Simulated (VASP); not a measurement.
# Settings for Ir: band structure

Ir, Fm-3m (no. 225), 1 atom in the cell. R2SCAN; PAW potentials Ir (PBE set). VASP 6.6.1.

Wanted: band energies at the path's corners within 0.02 eV.

Route: KPOINTS_OPT.

Band energies at the path's corners: the two highest filled and two next bands alone, counted from the Fermi level of the mesh, whose own shifts they hold.

POSCAR:
```
Ir
1.0
    0.0000000000      1.9156000000      1.9156000000
    1.9156000000      0.0000000000      1.9156000000
    1.9156000000      1.9156000000      0.0000000000
Ir
1
Direct
    0.0000000000      0.0000000000      0.0000000000
```

The series start from Plane-wave cutoff (eV): 240; Smearing width (eV): 0.07; k-point mesh: 13 × 13 × 13; Precision mode (PREC): Accurate; Bands in all (NBANDS): 19; Highest l that the mixer handles (LMAXMIX): 4. Each series keeps the choices made before it, and each single choice may use up half of a tolerance.

## Plane-wave cutoff (eV)

| Plane-wave cutoff (eV) | Band energies at the path's corners, largest deviation (eV) |
|---|---|
| 170 | 0.230 |
| 210 | 0.013 |
| 240 | 0.009 |
| 270 | 0.008 |
| 340 | 0.001 |
| 420 | 0.000 |
| 500 (reference) | 0.000 |

## Smearing width (eV)

| Smearing width (eV) | Band energies at the path's corners, largest deviation (eV) |
|---|---|
| 0.3 | 0.002 |
| 0.2 | 0.004 |
| 0.15 | 0.004 |
| 0.1 | 0.002 |
| 0.07 | 0.001 |
| 0.04 (reference) | 0.000 |

## k-point mesh

| k-point mesh | Band energies at the path's corners, largest deviation (eV) | Time (s) |
|---|---|---|
| 5 × 5 × 5 | 0.425 | 7.6 |
| 7 × 7 × 7 | 0.087 | 8.9 |
| 9 × 9 × 9 | 0.122 | 10 |
| 11 × 11 × 11 | 0.021 | 12 |
| 13 × 13 × 13 | 0.040 | 15 |
| 16 × 16 × 16 | 0.019 | 22 |
| 19 × 19 × 19 | 0.007 | 28 |
| 23 × 23 × 23 | 0.003 | 42 |
| 28 × 28 × 28 (reference) | 0.000 | 65 |

## Precision mode (PREC)

| Precision mode (PREC) | Band energies at the path's corners, largest deviation (eV) | Time (s) |
|---|---|---|
| SingleN | 0.019 | 16 |
| Normal | 0.001 | 16 |
| Accurate (reference) | 0.000 | 28 |

## Bands in all (NBANDS)

| Bands in all (NBANDS) | Band energies at the path's corners, largest deviation (eV) | Time (s) |
|---|---|---|
| 10 | 0.000 | 9.7 |
| 11 | 0.000 | 10 |
| 12 | 0.000 | 11 |
| 14 | 0.002 | 10 |
| 19 | 0.000 | 16 |
| 29 (reference) | 0.000 | 21 |

## Highest l that the mixer handles (LMAXMIX)

| Highest l that the mixer handles (LMAXMIX) | Band energies at the path's corners, largest deviation (eV) | Time (s) |
|---|---|---|
| 4 | 0.000 | 9.7 |
| 2 | 0.000 | 9.6 |
| 6 | 0.000 | 9.5 |

## Question

The rows run from the loosest to the tightest (no order: highest l that the mixer handles). For each series: choose the loosest value from which every tighter one stays within half of the tolerance; where there is no order, keep the first row unless others stay within half of the tolerance and take at least 30 % less time, and then take the fastest.

## Answer

- Plane-wave cutoff (eV): 240
- Smearing width (eV): 0.3
- k-point mesh: 19 × 19 × 19
- Precision mode (PREC): Normal
- Bands in all (NBANDS): 10
- Highest l that the mixer handles (LMAXMIX): 4

- Smearing width (eV): the looser choice saves no time here (15 s against 15 s for 0.04).

## All choices together

| Input | Band energies at the path's corners, largest deviation (eV) |
|---|---|
| the program's defaults (naive) | 0.441 |
| chosen settings | 0.012 |
| reference settings throughout | 0.000 |

The tolerance is met.

The naive input against the chosen one: 6 × 6 × 6 k points instead of 19 × 19 × 19; ISMEAR left to the program instead of 0; SIGMA left to the program instead of 0.3; PREC left to the program instead of Normal; LASPH left to the program instead of yes; LREAL left to the program instead of no; ALGO left to the program instead of Normal; EDIFF left to the program instead of 1e-6; NELM left to the program instead of 120.

## The input

INCAR:
```
  METAGGA = R2SCAN
  ISMEAR = 0
  SIGMA = 0.3
  LWAVE = False
  LCHARG = False
  NBANDS = 10
  PREC = Normal
  LASPH = True
  LREAL = False
  ALGO = Normal
  EDIFF = 1E-6
  NELM = 120
  GGA_COMPAT = False
  ENCUT = 240
  LMAXMIX = 4
  LMIXTAU = True
```

KPOINTS:
```
Automatic mesh
0
Gamma
  19 19 19
  0 0 0
```

KPOINTS_OPT:
```
path GXWKGLUWLK,UX
12
line-mode
reciprocal
 0.0000000000  0.0000000000  0.0000000000  G
 0.5000000000  0.0000000000  0.5000000000  X

 0.5000000000  0.0000000000  0.5000000000  X
 0.5000000000  0.2500000000  0.7500000000  W

 0.5000000000  0.2500000000  0.7500000000  W
 0.3750000000  0.3750000000  0.7500000000  K

 0.3750000000  0.3750000000  0.7500000000  K
 0.0000000000  0.0000000000  0.0000000000  G

 0.0000000000  0.0000000000  0.0000000000  G
 0.5000000000  0.5000000000  0.5000000000  L

 0.5000000000  0.5000000000  0.5000000000  L
 0.6250000000  0.2500000000  0.6250000000  U

 0.6250000000  0.2500000000  0.6250000000  U
 0.5000000000  0.2500000000  0.7500000000  W

 0.5000000000  0.2500000000  0.7500000000  W
 0.5000000000  0.5000000000  0.5000000000  L

 0.5000000000  0.5000000000  0.5000000000  L
 0.3750000000  0.3750000000  0.7500000000  K

 0.6250000000  0.2500000000  0.6250000000  U
 0.5000000000  0.0000000000  0.5000000000  X
```

Commands:
```
cat potpaw_PBE.64/Ir/POTCAR > POTCAR
mpirun -np 1 vasp_std > vasp.out
```

Limits: Spin-orbit coupling is off, though it shifts bands of the heavy elements by a tenth of an eV to more than one.

The chosen input took VASP 6.6.1 9.7 s on 1 core (Intel Xeon 6975P-C (Granite Rapids)), a shared host.

## An input that fails: mixing far too strong

What the run shows: EDDAV: Call to ZHEGV failed. Returncode = 9 2 16.

Changes against the starting input:
```
- NELM = 120
+ NELM = 98
+ IMIX = 1
+ AMIX = 1.5
+ BMIX = 0.0001
```
